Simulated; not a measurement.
## Te: the effect of functional

The system is Te.

```xyz
3
Lattice="4.4540 0.0000 0.0000 -2.2270 3.8573 0.0000 0.0000 0.0000 5.9240" Properties=species:S:1:pos:R:3 pbc="T T T"
Te    1.6279    2.8197    0.0000
Te   -0.5991    1.0376    3.9493
Te    1.1981    0.0000    1.9747
```

Alike in all runs:

- Program: an electronic-structure code
- Task: band structure
- Potentials or basis: all-electron LAPW, scalar-relativistic
- Basis error allowed: 0.002 eV/atom
- k mesh: 7 × 7 × 5
- Occupations: fermi-dirac, width 0.05 eV
- Spin: no spin polarisation

```csv
functional,cutoff,pressure (GPa),largest force (eV/Å)
PBEsol,215 eV (chosen from the basis error),-0.9,0.10
LDA,216 eV (chosen from the basis error),-1.9,0.05
r2SCAN,215 eV (chosen from the basis error),?,?
```

Problem. What does the run with functional r2SCAN give?

Solution. Pressure 0.9 GPa; largest force 0.10 eV/Å.

Runs at the PBE level aren't shown here.

Wall time of the runs with 3 atoms in the input: LDA band structure, 26 s; PBEsol band structure, 27 s; r2SCAN band structure, 30 s. They ran on 2 threads of Arm Neoverse V2. This isn't a like-for-like benchmark. The hosts were shared, and the program was a development build.
